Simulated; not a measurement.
## LaSbO4: a ladder of calculations

Cell of run 1: a computed structure from the Materials Project (it need not be an observed phase), taken as it stands.

```cif
data_LaSbO4
_symmetry_space_group_name_H-M 'P2_1/c'
_symmetry_Int_Tables_number 14
_cell_length_a 5.4106
_cell_length_b 5.0861
_cell_length_c 13.6232
_cell_angle_alpha 90.000
_cell_angle_beta 109.264
_cell_angle_gamma 90.000
loop_
_atom_site_label
_atom_site_type_symbol
_atom_site_symmetry_multiplicity
_atom_site_Wyckoff_symbol
_atom_site_fract_x
_atom_site_fract_y
_atom_site_fract_z
La La 4 e 0.3452 0.8033 0.3363
Sb Sb 4 e 0.0817 0.7515 0.0694
O9 O 4 e 0.2438 0.4361 0.0266
O13 O 4 e 0.0083 0.6025 0.1874
O17 O 4 e 0.8641 0.0720 0.0559
O21 O 4 e 0.4138 0.8762 0.1665
```

One atom of each set is listed.

All runs are DFT with the program (plane waves and PAW, scalar-relativistic unless spin–orbit coupling is named, Γ-centred meshes, Fermi–Dirac smearing where given) in this cell.

Run 1: PBE, atoms as given; 420 eV, 5×5×2 k-points, smearing 0.02 eV.
Run 2: r2SCAN, atoms as given; 500 eV, 5×5×2 k-points, smearing 0.02 eV.
Run 3: PBE with spin–orbit coupling, atoms as given; 420 eV, 5×5×2 k-points, smearing 0.02 eV.

```json
{"run": "1", "La V_zz (η)": "10.22 (0.86)", "Sb V_zz (η)": "3.57 (0.84)", "O13 V_zz (η)": "8.75 (0.09)", "O21 V_zz (η)": "8.29 (0.21)"}
{"run": "2", "La V_zz (η)": "?", "Sb V_zz (η)": "?", "O13 V_zz (η)": "?", "O21 V_zz (η)": "?"}
{"run": "3", "La V_zz (η)": "10.26 (0.86)", "Sb V_zz (η)": "3.55 (0.84)", "O13 V_zz (η)": "8.77 (0.09)", "O21 V_zz (η)": "8.31 (0.21)"}
```

V_zz in 10²¹ V/m²; 4 of the 6 sets of like atoms are followed.

Task: Estimate the row of run 2.

Result: La: 10.39 (0.88); Sb: 3.78 (0.84); O13: 8.86 (0.05); O21: 8.36 (0.24). It lies nearest to run 3, from whose tensors on these sites it differs by 0.31 at most (largest principal value of the difference, on O13). Taken one at a time, the functional (r2SCAN with its higher cutoff) moves the tensors on these sites by up to 0.32 (largest principal value of the change, on O13), spin–orbit coupling by 0.05 (La).

With these PAW files V_zz is typically within 2 to 3 % of all-electron values, but misses above 10 % occur on Sb. In runs 1, 3 the atoms aren't at the calculated equilibrium (largest force 0.53, 0.53 eV/Å).

Run times: 3 timed runs behind this (inputs of 24 atoms) took 3 to 30 min of wall time each, on one thread of Intel Xeon at 2.5 GHz (Skylake/Cascade Lake). Launch command: `dft run input.yaml --threads 1 --pin off --max-ram 3072MiB --backend cpu --events-out ev --progress --plain --runs-dir out`. The hosts were shared with other jobs. The program was a development build.
